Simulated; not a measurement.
Calculated ²⁷Al NMR of the central transition for LiAlPHO5

Cell: a computed structure from the Materials Project (it need not be an observed phase), taken as it stands.

```cif
data_LiAlPHO5
_symmetry_space_group_name_H-M 'P-1'
_symmetry_Int_Tables_number 2
_cell_length_a 5.0926
_cell_length_b 5.2617
_cell_length_c 7.1130
_cell_angle_alpha 106.748
_cell_angle_beta 109.220
_cell_angle_gamma 97.914
loop_
_atom_site_label
_atom_site_type_symbol
_atom_site_symmetry_multiplicity
_atom_site_Wyckoff_symbol
_atom_site_fract_x
_atom_site_fract_y
_atom_site_fract_z
Li Li 2 i 0.7500 0.3940 0.3132
Al3 Al 1 a 0.0000 0.0000 0.0000
Al4 Al 1 b 0.0000 0.0000 0.5000
H H 2 i 0.3379 0.0708 0.8475
P P 2 i 0.3272 0.6431 0.2652
O9 O 2 i 0.6975 0.6657 0.8415
O11 O 2 i 0.3551 0.2402 0.5774
O13 O 2 i 0.8746 0.3236 0.6101
O15 O 2 i 0.2639 0.7925 0.1038
O17 O 2 i 0.1360 0.9577 0.7744
```

One atom of each set is listed.

All values are calculated (DFT, PBE, plane waves and PAW, scalar-relativistic, 420 eV cutoff, Γ-centred 5×5×4 k-points, Fermi–Dirac smearing 0.02 eV), not measured.

²⁷Al has I = 5/2 and Q = 146.6 mb (Pyykkö 2018); at 23.5 T its Larmor frequency is ν₀ = 260.9 MHz. Only the quadrupole interaction is simulated: positions count from each site's isotropic chemical shift, and J coupling is left out, as are shift anisotropy and dipolar coupling, which fast spinning averages.

The Al sites: Al3 (1 atom; 6 O at 1.92–1.94 Å); Al4 (1 atom; 6 O at 1.87–1.94 Å).

Fitted components of the simulated spectrum:

```csv
component,|C_Q| (MHz),η
A,3.03,1.00
B,4.14,0.84
```

(1) Which site most likely gives which component?

Answers

(1) By the calculation, A is Al4, B is Al3. Like point charges on the first shell alone (each adding as 1/d³) would put Al4 above Al3: the covalent part of each bond and the atoms beyond the first shell count as well.

The largest force is 0.3 eV/Å, so the atoms aren't at the calculated equilibrium and relaxing them would move these values.

The run behind this (18 atoms in its input) needed 40 s of wall time on one thread of Intel Xeon Platinum 8375C (Ice Lake). Launch command: `dft run input.yaml --threads 1 --pin off --max-ram 2560MiB --backend cpu --events-out ev --progress --plain --runs-dir out`. The host was shared, and the program was a development build.
